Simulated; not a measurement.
**H4SO5, one structure, two calculations**

Cell: a Materials Project structure (computed, not necessarily an observed phase), atoms as given.

Space group P2_12_12_1 (No. 19); a = 6.9120, b = 6.9689, c = 7.8612 Å.

| site | Wyckoff | site symmetry | x | y | z |
| --- | --- | --- | --- | --- | --- |
| H1 | 4a | 1 | 0.6490 | 0.6008 | 0.1539 |
| H5 | 4a | 1 | 0.1593 | 0.4866 | 0.4511 |
| H9 | 4a | 1 | 0.3044 | 0.6182 | 0.3310 |
| H13 | 4a | 1 | 0.3834 | 0.5368 | 0.5197 |
| S | 4a | 1 | 0.8316 | 0.4239 | 0.2999 |
| O21 | 4a | 1 | 0.9283 | 0.4615 | 0.4623 |
| O25 | 4a | 1 | 0.7017 | 0.2595 | 0.3122 |
| O29 | 4a | 1 | 0.9660 | 0.4061 | 0.1604 |
| O33 | 4a | 1 | 0.7050 | 0.6056 | 0.2712 |
| O37 | 4a | 1 | 0.2981 | 0.5106 | 0.4196 |

One atom of each set is listed.

First run. Method: Kohn–Sham DFT, PBE, plane waves and PAW, scalar-relativistic, 420 eV cutoff, Γ-centred 3×3×3 k-points, Fermi–Dirac smearing 0.02 eV.

```csv
site,V_zz (10²¹ V/m²),η
H1,2.88,0.13
H5,2.65,0.16
H9,2.12,0.16
H13,2.80,0.14
S,3.45,0.21
O21,13.00,0.21
O25,12.71,0.13
O29,13.05,0.05
O33,14.51,0.91
O37,-13.87,0.11
```

Second run. The same atoms and settings, except that the functional is r2SCAN and the cutoff is 500 eV.

Problem. Given the first result, estimate the second.

Solution. 

```json
{"site": "H1", "V_zz": "2.78", "η": "0.14", "change of V_zz": "-0.10"}
{"site": "H5", "V_zz": "2.55", "η": "0.17", "change of V_zz": "-0.10"}
{"site": "H9", "V_zz": "2.00", "η": "0.17", "change of V_zz": "-0.12"}
{"site": "H13", "V_zz": "2.70", "η": "0.15", "change of V_zz": "-0.10"}
{"site": "S", "V_zz": "3.72", "η": "0.19", "change of V_zz": "+0.27"}
{"site": "O21", "V_zz": "13.42", "η": "0.19", "change of V_zz": "+0.42"}
{"site": "O25", "V_zz": "13.11", "η": "0.12", "change of V_zz": "+0.40"}
{"site": "O29", "V_zz": "13.36", "η": "0.05", "change of V_zz": "+0.31"}
{"site": "O33", "V_zz": "14.92", "η": "0.92", "change of V_zz": "+0.41"}
{"site": "O37", "V_zz": "-14.08", "η": "0.11", "change of V_zz": "-0.21"}
```

The largest change of V_zz is on O21, from 13.00 to 13.42. In per cent, |V_zz| changes by -5 to -3 on H, +8 on S, +2 to +3 on O (all sites that start above 0.5).

For the first run: At this cell the PBE pressure is 6 GPa, so with PBE the cell would grow if it were relaxed. The entry's cell may itself be off. The largest force is 1.1 eV/Å, so the atoms aren't at the calculated equilibrium and relaxing them would move these values.
For the second run: The largest force is 0.3 eV/Å, so the atoms aren't at the calculated equilibrium and relaxing them would move these values.

Of two timed runs behind this (inputs of 40 atoms), the shorter took 66 s of wall time and the longer 2.3 min, on one thread of Arm Neoverse V1. Launch command: `dft run input.yaml --threads 1 --pin off --max-ram 2560MiB --backend cpu --events-out ev --progress --plain --runs-dir out`. The hosts were shared, so the times are rough. The program was a development build.
